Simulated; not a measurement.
## How much do the gradients of SrTa₂O₆ depend on the method?

Cell: a COD entry, its atoms then relaxed with PBE in this cell.

Space group Pnma (No. 62); a = 11.0130, b = 7.6320, c = 5.6210 Å.

| site | Wyckoff | site symmetry | x | y | z |
| --- | --- | --- | --- | --- | --- |
| Sr | 4c | .m. | 0.9611 | 0.2500 | 0.4609 |
| Ta | 8d | 1 | 0.1428 | 0.0043 | 0.0369 |
| O13 | 4c | .m. | 0.3524 | 0.2500 | 0.4672 |
| O17 | 8d | 1 | 0.2120 | 0.5515 | 0.3626 |
| O25 | 8d | 1 | 0.9749 | 0.5357 | 0.2194 |
| O33 | 4c | .m. | 0.3704 | 0.7500 | 0.6443 |

One atom of each set is listed.

First run. The numbers come from a DFT calculation (PBE, plane waves and PAW, scalar-relativistic, 420 eV cutoff, Γ-centred 2×3×4 k-points, Fermi–Dirac smearing 0.02 eV).

```json
{"site": "Sr", "V_zz (10²¹ V/m²)": "6.50", "η": "0.02"}
{"site": "Ta", "V_zz (10²¹ V/m²)": "-10.73", "η": "0.48"}
{"site": "O13", "V_zz (10²¹ V/m²)": "-1.63", "η": "0.67"}
{"site": "O17", "V_zz (10²¹ V/m²)": "-2.28", "η": "0.67"}
{"site": "O25", "V_zz (10²¹ V/m²)": "-1.25", "η": "0.76"}
{"site": "O33", "V_zz (10²¹ V/m²)": "1.86", "η": "0.38"}
```

Second run. The same atoms and settings, except that the functional is r2SCAN and the cutoff is 500 eV.

(1) What does the second run give?

Results:

(1) 

| site | V_zz | η | change of V_zz |
| --- | --- | --- | --- |
| Sr | 6.74 | 0.03 | +0.24 |
| Ta | -10.75 | 0.50 | -0.02 |
| O13 | -1.75 | 0.81 | -0.12 |
| O17 | -2.43 | 0.69 | -0.15 |
| O25 | -1.42 | 0.64 | -0.17 |
| O33 | 2.08 | 0.31 | +0.22 |

The largest change of V_zz is on Sr, from 6.50 to 6.74. In per cent, |V_zz| changes by +4 on Sr, 0 on Ta, +7 to +14 on O (all sites that start above 0.5).

Without spin–orbit coupling the gradients at and beside Ta can be off by some per cent, at some sites by more. With these PAW files V_zz is typically within 2 to 3 % of all-electron values, but misses above 10 % occur on Ta.
For the second run: The largest force is 0.3 eV/Å, so the atoms aren't at the calculated equilibrium and relaxing them would move these values.

Cost: of two timed runs behind this (inputs of 36 atoms), the shorter took 69 s of wall time and the longer 2.1 min, on one thread of AMD EPYC 9R45 (Zen 5). Launch command: `dft run input.yaml --threads 1 --pin off --max-ram 3072MiB --backend cpu --events-out ev --progress --plain --runs-dir out`. The hosts were shared with other jobs. The program was a development build.
